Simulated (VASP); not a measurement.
A calculation with VASP 6.6.1 of InP (ASE script, Cartesian positions):

run.py

```python
from ase.calculators.vasp import Vasp
from ase.dft.bandgap import bandgap
from ase.io import read

atoms = read('InP.xyz')
calc = Vasp(
    directory='calc',
    xc='pbe',
    pp='PBE',
    setups='gw',
    prec='Accurate',
    encut=550,
    ediff=1e-06,
    ismear=0,
    sigma=0.02,
    lreal=False,
    lasph=True,
    nelm=60,
    algo='Normal',
    isif=2,
    lwave=False,
    lcharg=False,
    kpts=[7, 7, 4],
    gamma=True,
)
atoms.calc = calc

print('energy (eV):', atoms.get_potential_energy())
print('free energy (eV):', atoms.get_potential_energy(force_consistent=True))
print('forces (eV/A):')
print(atoms.get_forces())
print('stress (eV/A^3, Voigt):', atoms.get_stress())
print('Fermi level (eV):', calc.get_fermi_level())
gap, top, bottom = bandgap(calc)
print('band gap (eV):', gap, 'from (spin, k, band)', top, 'to', bottom)
```

InP.xyz

```xyz
4
Lattice="4.1681106533 0.0000000000 0.0000000000 -2.0840553266 3.6096897115 0.0000000000 0.0000000000 0.0000000000 6.8399900700" Properties=species:S:1:pos:R:3 pbc="T T T"
In    -0.0000000002      2.4064598078      0.0013423481
In     2.0840553269      1.2032299037      3.4213373831
P     -0.0000000002      2.4064598078      2.5636607682
P      2.0840553269      1.2032299037      5.9836558032
```

Potentials or basis: VASP PAW PBE potentials, release 64 (In_d_GW, P_GW).

Run with:

```bash
$ python run.py
```

Measurements of this composition are mostly on another form, of space group No. 216.

**Question.** Write the same calculation in another form: native input, structure from a POSCAR.

**Answer.** As run:

The input INCAR:

```
PREC = Accurate ; ENCUT = 550
EDIFF = 1E-6 ; ISMEAR = 0
SIGMA = 0.02 ; LREAL = False
LASPH = True ; NELM = 60
ALGO = Normal ; ISIF = 2
LWAVE = False ; LCHARG = False
GGA = PE ; NBANDS = 26
```

The input KPOINTS:

```
regular mesh
0
Gamma
  7 7 4
```

File POSCAR:

```
InP
1.0
    4.1681106533      0.0000000000      0.0000000000
   -2.0840553266      3.6096897115      0.0000000000
    0.0000000000      0.0000000000      6.8399900700
In P
2 2
Direct
    0.3333333333      0.6666666667      0.0001962500
    0.6666666667      0.3333333333      0.5001962500
    0.3333333333      0.6666666667      0.3748047500
    0.6666666667      0.3333333333      0.8748047500
```

Potentials or basis: VASP PAW PBE potentials, release 64 (In_d_GW, P_GW).

The run is started by

```sh
$ cat potpaw_PBE.64/In_d_GW/POTCAR potpaw_PBE.64/P_GW/POTCAR > POTCAR
$ mpirun -np 1 vasp_std > vasp.out
```

Both were run:

|  | ASE script, Cartesian positions | native input, structure from a POSCAR |
| --- | --- | --- |
| Pressure | 1.7 GPa | 1.7 GPa |
| Band gap on the k mesh | 0.65 eV, direct | 0.65 eV, direct |

Keys that steer only the numerical path or the files written may differ.

Caveat: spin-orbit coupling is left out, which moves the levels of the heavy elements.

Cost: of two timed runs behind this (PBE single point; inputs of 4 atoms), the shorter took 80 s of wall time and the longer 82 s, on one MPI rank of Intel Xeon Platinum 8375C (Ice Lake). The hosts were shared, so the times are rough.
